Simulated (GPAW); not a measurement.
# BAs (F-43m) in GPAW: notebook

The runs below take BAs through equation of state, band structure, with TPSS, WC, mBEEF.

All numbers are computed with GPAW 26.7.0; they aren't measurements. Logs are shortened: lines on timing, memory, paths and dates and some standing lists are left out, and cuts for length are marked. The log counts tension as positive stress, the text compression.

### 1 The structure

Symmetry: F-43m, No. 216, cubic system. The conventional cell has a = 4.777 Å, b = 4.777 Å, c = 4.777 Å, α = 90.00°, β = 90.00°, γ = 90.00°. As (site symmetry -43m) has 4 B at 2.07 Å as nearest neighbours. B (site symmetry -43m) has 4 As at 2.07 Å as nearest neighbours.

### 2 Equation of state, TPSS

File run.py:

```python
from ase.eos import EquationOfState
from ase.io import Trajectory
from ase.spacegroup import crystal
from ase.units import GPa
from gpaw import GPAW, PW

# As 4c
# B 4a
atoms = crystal(['As', 'B'],
                basis=[[0.25, 0.25, 0.25],
                       [0.0, 0.0, 0.0]],
                spacegroup=216, setting=1,  # F-43m
                cellpar=[4.777, 4.777, 4.777, 90.0, 90.0, 90.0],
                primitive_cell=True)

traj = Trajectory('eos.traj', 'w')
volumes, energies = [], []
for x in [0.94, 0.96, 0.98, 1.0, 1.02, 1.04, 1.06]:
    a = atoms.copy()
    a.set_cell(atoms.cell * x**(1 / 3), scale_atoms=True)
    calc = GPAW(mode=PW(800),
                xc='MGGA_X_TPSS+MGGA_C_TPSS',
                kpts={'size': (8, 8, 8), 'gamma': True},
                occupations={'name': 'fermi-dirac', 'width': 0.05},
                nbands=11,
                convergence={'density': 1e-05, 'energy': 1e-05},
                eigensolver='davidson',
                maxiter=150,
                txt=f'eos-{x:.2f}.txt')
    a.calc = calc
    energies.append(a.get_potential_energy(force_consistent=True))
    volumes.append(a.get_volume())
    p = -a.get_stress()[:3].mean() / GPa
    calc.write(f'eos-{x:.2f}.gpw')
    traj.write(a)
    print(f'{x:.2f} {volumes[-1]:10.4f} A^3 {energies[-1]:14.6f} eV {p:9.3f} GPa', flush=True)

v0, e0, B = EquationOfState(volumes, energies, eos='birchmurnaghan').fit()
print(f'V0 = {v0:.4f} A^3, E0 = {e0:.6f} eV, B0 = {B / GPa:.2f} GPa')
```

Potentials or basis: GPAW PAW data sets (gpaw-data 1.2.1), pw.

Started as:

```console
$ OMP_NUM_THREADS=1 python run.py
```

What it wrote:

```text
__  _  _
 | _ |_)|_||  |
 |__||  | ||/\| - 26.7.0

Input parameters:
  mode=PW(ecut=800.0),
  convergence={'density': 1e-05, 'energy': 1e-05},
  eigensolver=Davidson(niter=2),
  kpts=MonkhorstPack(size=(8, 8, 8), gamma=True),
  maxiter=150,
  nbands=11,
  occupations=Occupations(name='fermi-dirac', width=0.05),
  xc=XC(name='MGGA_X_TPSS+MGGA_C_TPSS')

Diagonalizing LCAO Hamiltonian
Converting LCAO to pw mode

           As

       B

Atoms  # Å, Bohr magnetons
|   | symbol |        x |        y |        z |    initial magnetic moments |
|---|--------|----------|----------|----------|-----------------------------|
| 0 |     As | 1.169871 | 1.169871 | 1.169871 | ( 0.0000,  0.0000,  0.0000) |
| 1 |      B | 0.000000 | 0.000000 | 0.000000 | ( 0.0000,  0.0000,  0.0000) |

Unit cell  # Å
| periodic |        x |        y |        z |  lengths |    angles |
|----------|----------|----------|----------|----------|-----------|
|      yes | 0.000000 | 2.339741 | 2.339741 | 3.308894 | 60.000000 |
|      yes | 2.339741 | 0.000000 | 2.339741 | 3.308894 | 60.000000 |
|      yes | 2.339741 | 2.339741 | 0.000000 | 3.308894 | 60.000000 |

Number of symmetries: 24
Symmetry operations  # r_c * U_cc + t_c -> r_c
|    | kind |            matrix            |
|----|------|------------------------------|
|  0 |  E   |  1, 0, 0,  0, 1, 0,  0, 0, 1 |
|  1 |  σ   |  1, 0, 0,  0, 0, 1,  0, 1, 0 |
|  2 |  σ   |  1, 0,-1,  0, 1,-1,  0, 0,-1 |
|  3 |  C3  |  1, 0,-1,  0, 0,-1,  0, 1,-1 |
|  4 |  C3  |  1,-1, 0,  0,-1, 1,  0,-1, 0 |
|  5 |  σ   |  1,-1, 0,  0,-1, 0,  0,-1, 1 |
|  6 |  σ   |  0, 1, 0,  1, 0, 0,  0, 0, 1 |
|  7 |  C3  |  0, 1, 0,  0, 0, 1,  1, 0, 0 |
|  8 |  C2  |  0, 1,-1,  1, 0,-1,  0, 0,-1 |
|  9 |  S4  |  0, 1,-1,  0, 0,-1,  1, 0,-1 |
| 10 |  C3  |  0, 0, 1,  1, 0, 0,  0, 1, 0 |
| 11 |  σ   |  0, 0, 1,  0, 1, 0,  1, 0, 0 |
| 12 |  S4  |  0, 0,-1,  1, 0,-1,  0, 1,-1 |
| 13 |  C3  |  0, 0,-1,  0, 1,-1,  1, 0,-1 |
| 14 |  S4  |  0,-1, 1,  1,-1, 0,  0,-1, 0 |
| 15 |  C2  |  0,-1, 1,  0,-1, 0,  1,-1, 0 |
| 16 |  C3  |  0,-1, 0,  1,-1, 0,  0,-1, 1 |
| 17 |  S4  |  0,-1, 0,  0,-1, 1,  1,-1, 0 |
| 18 |  S4  | -1, 1, 0, -1, 0, 1, -1, 0, 0 |
| 19 |  C3  | -1, 1, 0, -1, 0, 0, -1, 0, 1 |
| 20 |  C3  | -1, 0, 1, -1, 1, 0, -1, 0, 0 |
| 21 |  S4  | -1, 0, 1, -1, 0, 0, -1, 1, 0 |
| 22 |  σ   | -1, 0, 0, -1, 1, 0, -1, 0, 1 |
| 23 |  C2  | -1, 0, 0, -1, 0, 1, -1, 1, 0 |

BZ-sampling:
  Number of BZ points: 512
  Number of IBZ points: 29

  Monkhorst-Pack size: [8, 8, 8]
  Monkhorst-Pack shift: [0.0625, 0.0625, 0.0625]

K-points  # in reciprocal-cell coordinates
|     |                                coordinates |     weight |
|-----|--------------------------------------------|------------|
|   0 | (  0.00000000,   0.00000000,   0.00000000) | 0.00195312 |
|   1 | (  0.12500000,   0.12500000,   0.00000000) | 0.01171875 |
|   2 | (  0.12500000,   0.12500000,   0.12500000) | 0.01562500 |
|   3 | (  0.25000000,   0.12500000,   0.12500000) | 0.02343750 |
|   4 | (  0.25000000,   0.25000000,   0.00000000) | 0.01171875 |
|   5 | (  0.25000000,   0.25000000,   0.12500000) | 0.04687500 |
|   6 | (  0.25000000,   0.25000000,   0.25000000) | 0.01562500 |
|   7 | (  0.37500000,   0.25000000,  -0.37500000) | 0.04687500 |
|   8 | (  0.37500000,   0.25000000,   0.12500000) | 0.04687500 |
|   9 | (  0.37500000,   0.25000000,   0.25000000) | 0.04687500 |
| ... |                                            |            |
|  28 | (  0.50000000,   0.50000000,   0.50000000) | 0.00781250 |

Plane wave coefficients: 1363
Cutoff: 800.0 eV

Spin-components: 1 (collinear spins)
Bands:           11
Projectors:      10
Spin-degeneracy: 2
Datatype:        complex128

Parallelization:
  kpt:    1
  domain: 1
  band:   1

Density:
  Valence electrons: 8.0
  Components: 1
  Grid points: [24 24 24]
  Charge: 0.0  # |e|

Potential:
  Grid points: [24 24 24]

species:
  As:
    name:    Arsenic
    Z:       33.0
    valence: 5
    core:    28
    charge:  0.0  # [|e|]
    compensation charges:
      type: gauss
      rc: 0.33  # [Å]
      lmax: 2
    cutoffs:
      filter: 1.87  # [Å]
      core: 2.96  # [Å]
    projectors
    | kind |    occ | energy [eV] | rcut [Å] |
    |------|--------|-------------|----------|
    |   4s |  2.000 |     -14.487 |    1.058 |
    |   4p |  3.000 |      -5.196 |    1.058 |
    |    s |        |      12.725 |    1.058 |
    |    p |        |      22.016 |    1.058 |
    |    d |        |       0.000 |    1.058 |

    Using partial waves for As as LCAO basis

  B:
    name:    Boron
    Z:       5.0
    valence: 3
    core:    2
    charge:  0.0  # [|e|]
    compensation charges:
      type: gauss
      rc: 0.20  # [Å]
      lmax: 2
    cutoffs:
      filter: 1.14  # [Å]
      core: 1.38  # [Å]
    projectors
    | kind |    occ | energy [eV] | rcut [Å] |
    |------|--------|-------------|----------|
    |   2s |  2.000 |      -9.443 |    0.635 |
    |   2p |  1.000 |      -3.606 |    0.635 |
    |    s |        |      17.768 |    0.635 |
    |    p |        |      23.605 |    0.635 |
    |    d |        |       0.000 |    0.635 |

    Using partial waves for B as LCAO basis

Reference energy: -62172.463167  # eV

eigensolver:
  Davidson
  Converge bands: occupied
  niter=2

density mixing:
  MSR1-Mixer
  Pratt-step length: 0.05
  Maximum mixing coefficient: 0.75
  Old densities: 10
  SVD Regularization: 0.005
  Good broyden scale: 1.0
  Trust region scale: 1.0
  Backstep threshold: 4.0
  History deletion threshold: 6.0
  Fourier metric: weight=20.0, sigma=0.015

occupation numbers:
  Fermi-Dirac:
    width: 0.0500  # eV

poisson solver:
  ecut: 6400.0  # eV

xc functional:
  name: MGGA_X_TPSS+MGGA_C_TPSS with 2 nearest neighbor stencil

convergence criteria:
- Maximum integral of absolute [dens]ity change: 1e-05 electrons / valence electron
- Maximum [total energy] change in last 3 cyles: 1e-05 eV / valence electron
- Maximum integral of absolute [eigenst]ate change: 4e-08 eV^2 / valence electron
maximum number of iterations: 150

SCF iterations
|iter     | |      energy | eigst |  dens |
|---------|-|-------------|-------|-------|
|iter:   1| |   84.837430 | +3.16 |       |
|iter:   2| |  -20.410544 | +0.37 | -0.84 |
|iter:   3| |  -20.329745 | -1.68 | -0.69 |
|iter:   4| |  -20.628999 | -1.00 | -0.73 |
|iter:   5| |  -20.183787 | -2.48 | -0.78 |
|iter:   6| |  -19.935121 | -2.11 | -0.93 |
|iter:   7| |  -19.897808 | -2.71 | -1.29 |
|iter:   8| |  -19.900094 | -4.24 | -1.57 |
|iter:   9| |  -19.891848 | -3.16 | -1.60 |
|iter:  10| |  -19.894535 | -4.28 | -2.15 |
|iter:  11| |  -19.893497 | -4.13 | -2.06 |
|iter:  12| |  -19.893512 | -4.99 | -2.69 |
|iter:  13| |  -19.893516c| -6.51 | -3.54 |
|iter:  14| |  -19.893516c| -7.85c| -4.31 |
|iter:  15| |  -19.893516c| -8.71c| -4.78 |
|iter:  16| |  -19.893516c|-10.27c| -5.57c|

Converged in 16 steps
Energy contributions relative to reference atoms: (reference = -62172.463167)

Energy contributions:
  Kinetic:          25.668519
  Coulomb:         -22.040136
  Zero:             -0.004093
  External:          0.000000
  Xc:              -23.517805
  Entropy:          -0.000000
  Spinorbit:         0.000000
  ----------------------------
  Free energy:     -19.893516
  Extrapolated:    -19.893516

dipole moment: (-11.352252, -11.352252, -11.352252)  # |e|*Ang

Fermi level: 9.345
Eigenvalues  # (at kpt = [0.000, 0.000, 0.000])
| band index |      eig [eV] | occ [0-2] |
|------------|---------------|-----------|
|          0 |        -7.431 |     2.000 |
|          1 |         8.805 |     2.000 |
|          2 |         8.805 |     2.000 |
|          3 |         8.805 |     2.000 |
|          4 |        12.265 |     0.000 |
|          5 |        12.265 |     0.000 |
|          6 |        12.265 |     0.000 |
|          7 |        14.455 |     0.000 |
|          8 |        18.685 |     0.000 |
|          9 |        22.639 |     0.000 |
|         10 |        22.808 |     0.000 |

Gap: 1.115 eV
Transition (v -> c):
  (s=0, k=0, n=3, [0.00, 0.00, 0.00]) -> (s=0, k=12, n=4, [0.38, 0.38, 0.00])
Direct/indirect transitions are different
Direct gap: 3.460 eV
Transition at: (s=0, k=0, n=3, [0.00, 0.00, 0.00])

Stress tensor  # eV/Ang^3
|         x |         y |         z |
|-----------|-----------|-----------|
| -0.079198 | -0.000000 |  0.000000 |
| -0.000000 | -0.079198 |  0.000000 |
|  0.000000 |  0.000000 | -0.079198 |

# Writing to eos-0.94.gpw (mode='')
```

Wall time 3.6 min (1 thread of Intel Xeon Platinum 8488C (Sapphire Rapids), shared host); peak memory 0.57 GiB.

Results:

```yaml
Equilibrium_volume: "13.89 Å³/atom (rough: see the caveat)"
Bulk_modulus: 133 GPa (rough)
```

Energy against volume, from the lowest point:
```tsv
volume (Å³/atom)	energy (meV/atom)
12.809	40.42
13.081	21.86
13.354	9.31
13.626	2.20
13.899	0.00
14.171	2.25
14.444	8.52
```

Caveat: the PAW data sets were made with another functional, which shifts forces and pressure a little.

### 3 Band structure, WC, spin-orbit coupling, no magnetisation

File run.py:

```python
import numpy as np
from ase.dft.bandgap import bandgap
from ase.io import read, write
from ase.units import GPa
from gpaw import GPAW, PW, setup_paths
from gpaw.spinorbit import soc_eigenstates

setup_paths.insert(0, '.')

atoms = read('BAs.cif')

calc = GPAW(mode=PW(800),
            xc='WC',
            kpts={'size': (8, 8, 8), 'gamma': True},
            occupations={'name': 'fermi-dirac', 'width': 0.05},
            nbands=11,
            convergence={'density': 1e-05, 'energy': 1e-05},
            maxiter=150,
            txt='gpaw.txt')
atoms.calc = calc
energy = atoms.get_potential_energy()
forces = atoms.get_forces()
stress = atoms.get_stress()
calc.write('gs.gpw')
write('result.traj', atoms)
print(f'Energy: {energy:.6f} eV')
print('Forces (eV/A):')
print(forces.round(4))
print('Stress (GPa):', (stress / GPa).round(3))
print('Fermi level:', round(calc.get_fermi_level(), 4), 'eV')
print(f'Gap: {bandgap(calc)[0]:.4f} eV, direct: {bandgap(calc, direct=True)[0]:.4f} eV')

path = atoms.cell.bandpath('GXWKGLUWLK,UX', npoints=60, eps=1e-4)
bs_calc = calc.fixed_density(kpts=path, symmetry='off', nbands=19,
                             convergence={'bands': 'CBM+6.0', 'eigenstates': 1e-6}, txt='bands.txt')
bs = bs_calc.band_structure()
bs.write('bs.json')
print(f'Gap on the path: {bandgap(bs_calc)[0]:.4f} eV')

soc = soc_eigenstates(bs_calc, theta=0, phi=0)
np.savetxt('soc_bands.dat', soc.eigenvalues(), fmt='%.4f')
mesh = soc_eigenstates('gs.gpw', theta=0, phi=0)
np.savetxt('soc_mesh.dat', mesh.eigenvalues(), fmt='%.4f')
print('Fermi level with spin-orbit coupling:', round(mesh.fermi_level, 4), 'eV')
```

File BAs.cif:

```cif
data_BAs
_cell_length_a 3.37784909
_cell_length_b 3.37784909
_cell_length_c 3.37784909
_cell_angle_alpha 60.00000000
_cell_angle_beta 60.00000000
_cell_angle_gamma 60.00000000
_space_group_name_H-M_alt 'P1'
_space_group_name_Hall 'P 1'
_space_group_IT_number 1
loop_
_space_group_symop_operation_xyz
'x,y,z'
loop_
_atom_site_label
_atom_site_type_symbol
_atom_site_symmetry_multiplicity
_atom_site_Wyckoff_symbol
_atom_site_fract_x
_atom_site_fract_y
_atom_site_fract_z
_atom_site_occupancy
As1 As 1 a 0.7500000000 0.7500000000 0.7500000000 1
B1 B 1 a 0.0000000000 0.0000000000 0.0000000000 1
```

Potentials or basis: PAW data sets generated in the run's folder for this functional, pw.

Started as:

```console
$ gpaw-setup -f WC As B
$ OMP_NUM_THREADS=1 python run.py
```

gpaw.txt:

```text
__  _  _
 | _ |_)|_||  |
 |__||  | ||/\| - 26.7.0

Input parameters:
  mode=PW(ecut=800.0),
  convergence={'density': 1e-05, 'energy': 1e-05},
  kpts=MonkhorstPack(size=(8, 8, 8), gamma=True),
  maxiter=150,
  nbands=11,
  occupations=Occupations(name='fermi-dirac', width=0.05),
  xc=XC(name='WC')

Diagonalizing LCAO Hamiltonian
Converting LCAO to pw mode

                     As

       B

Atoms  # Å, Bohr magnetons
|   | symbol |        x |        y |        z |    initial magnetic moments |
|---|--------|----------|----------|----------|-----------------------------|
| 0 |     As | 5.066774 | 2.925303 | 2.068502 | ( 0.0000,  0.0000,  0.0000) |
| 1 |      B | 0.000000 | 0.000000 | 0.000000 | ( 0.0000,  0.0000,  0.0000) |

Unit cell  # Å
| periodic |        x |        y |        z |  lengths |    angles |
|----------|----------|----------|----------|----------|-----------|
|      yes | 3.377849 | 0.000000 | 0.000000 | 3.377849 | 60.000000 |
|      yes | 1.688925 | 2.925303 | 0.000000 | 3.377849 | 60.000000 |
|      yes | 1.688925 | 0.975101 | 2.758002 | 3.377849 | 60.000000 |

[... 182 lines left out ...]
  Spinorbit:         0.000000
  ----------------------------
  Free energy:     -12.135357
  Extrapolated:    -12.135357

dipole moment: (-4.579829, -2.644166, -1.869707)  # |e|*Ang

Fermi level: 8.399
Eigenvalues  # (at kpt = [0.000, 0.000, 0.000])
| band index |      eig [eV] | occ [0-2] |
|------------|---------------|-----------|
|          0 |        -7.565 |     2.000 |
|          1 |         7.861 |     2.000 |
|          2 |         7.861 |     2.000 |
|          3 |         7.861 |     2.000 |
|          4 |        11.133 |     0.000 |
|          5 |        11.133 |     0.000 |
|          6 |        11.133 |     0.000 |
|          7 |        12.535 |     0.000 |
|          8 |        17.255 |     0.000 |
|          9 |        20.960 |     0.000 |
|         10 |        20.963 |     0.000 |

Gap: 1.112 eV
Transition (v -> c):
  (s=0, k=0, n=3, [0.00, 0.00, 0.00]) -> (s=0, k=12, n=4, [0.38, 0.38, 0.00])
Direct/indirect transitions are different
Direct gap: 3.272 eV
Transition at: (s=0, k=0, n=3, [0.00, 0.00, 0.00])

Forces  # eV/Ang
|        x |        y |        z |
|----------|----------|----------|
| -0.00000 | -0.00000 |  0.00000 |  # As   0
| -0.00000 | -0.00000 | -0.00000 |  # B    1

Stress tensor  # eV/Ang^3
|        x |         y |        z |
|----------|-----------|----------|
| 0.000401 |  0.000000 | 0.000000 |
| 0.000000 |  0.000401 | 0.000000 |
| 0.000000 | -0.000000 | 0.000401 |

# Writing to gs.gpw (mode='')
```

stdout:

```text
Energy: -12.135357 eV
Forces (eV/A):
[[-0. -0.  0.]
 [-0. -0. -0.]]
Stress (GPa): [0.064 0.064 0.064 0.    0.    0.   ]
Fermi level: 8.3991 eV
Gap: 1.1120 eV, direct: 3.2723 eV
Gap on the path: 1.1120 eV
Fermi level with spin-orbit coupling: 8.4242 eV
```

It took 14 s on 1 thread of Intel Xeon 6975P-C (Granite Rapids), shared host; peak memory 0.23 GiB.

Results:

* Free energy: -12.1354 eV
* Pressure: -0.1 GPa
* Band gap on the k mesh: 1.04 eV, indirect (least direct gap 3.06 eV)
* Band gap along the path: 1.04 eV, indirect (least direct gap 3.06 eV)

Levels at the corners of the path, in eV from the valence-band top:
```tsv
point	band 6	band 7	band 8	band 9	band 10	band 11
Γ	0.00	0.00	0.00	3.06	3.06	3.28
X	-4.22	-4.09	-4.09	1.26	1.26	1.29
W	-5.53	-5.30	-5.29	5.14	5.14	5.87
K	-6.01	-3.56	-3.56	1.88	1.90	5.42
Γ	0.00	0.00	0.00	3.06	3.06	3.28
L	-1.97	-1.81	-1.81	2.59	2.59	4.65
U	-6.01	-3.56	-3.56	1.88	1.90	5.42
W	-5.53	-5.30	-5.29	5.14	5.14	5.87
L	-1.97	-1.81	-1.81	2.59	2.59	4.65
K	-6.01	-3.56	-3.56	1.88	1.90	5.42
U	-6.01	-3.56	-3.56	1.88	1.90	5.42
X	-4.22	-4.09	-4.09	1.26	1.26	1.29
```

Caveat: spin-orbit coupling was added after a scalar SCF, so levels and gaps hold it while energy, forces, pressure and moments don't; this program's spin-orbit splittings come out too wide for heavy elements.

### 4 Equation of state, mBEEF

File run.py:

```python
from ase.eos import EquationOfState
from ase.io import Trajectory, read
from ase.units import GPa
from gpaw import GPAW, PW

atoms = read('POSCAR')

traj = Trajectory('eos.traj', 'w')
volumes, energies = [], []
for x in [0.94, 0.96, 0.98, 1.0, 1.02, 1.04, 1.06]:
    a = atoms.copy()
    a.set_cell(atoms.cell * x**(1 / 3), scale_atoms=True)
    calc = GPAW(mode=PW(800),
                xc='mBEEF',
                kpts={'size': (8, 8, 8), 'gamma': True},
                occupations={'name': 'fermi-dirac', 'width': 0.05},
                nbands=11,
                convergence={'density': 1e-05, 'energy': 1e-05},
                maxiter=150,
                txt=f'eos-{x:.2f}.txt')
    a.calc = calc
    energies.append(a.get_potential_energy(force_consistent=True))
    volumes.append(a.get_volume())
    p = -a.get_stress()[:3].mean() / GPa
    calc.write(f'eos-{x:.2f}.gpw')
    traj.write(a)
    print(f'{x:.2f} {volumes[-1]:10.4f} A^3 {energies[-1]:14.6f} eV {p:9.3f} GPa', flush=True)

v0, e0, B = EquationOfState(volumes, energies, eos='birchmurnaghan').fit()
print(f'V0 = {v0:.4f} A^3, E0 = {e0:.6f} eV, B0 = {B / GPa:.2f} GPa')
```

File POSCAR:

```
BAs
1.0
    0.0000000000      2.3885000000      2.3885000000
    2.3885000000      0.0000000000      2.3885000000
    2.3885000000      2.3885000000      0.0000000000
As B
1 1
Direct
    0.7500000000      0.7500000000      0.7500000000
    0.0000000000      0.0000000000      0.0000000000
```

Potentials or basis: GPAW PAW data sets (gpaw-data 1.2.1), pw.

Started as:

```console
$ OMP_NUM_THREADS=1 python run.py
```

Run time: 2 min. Hardware: 1 thread of Intel Xeon 6975P-C (Granite Rapids), shared host; peak memory 0.51 GiB.

The run converged. Its results:

* Equilibrium volume: 13.60 Å³/atom (rough: see the caveat)
* Bulk modulus: 146 GPa (rough)

Energy against volume, from the lowest point:
```tsv
volume (Å³/atom)	energy (meV/atom)
12.809	23.12
13.081	9.54
13.354	2.04
13.626	0.00
13.899	2.96
14.171	10.24
14.444	21.58
```

Caveat: the PAW data sets were made with another functional, which shifts forces and pressure a little.
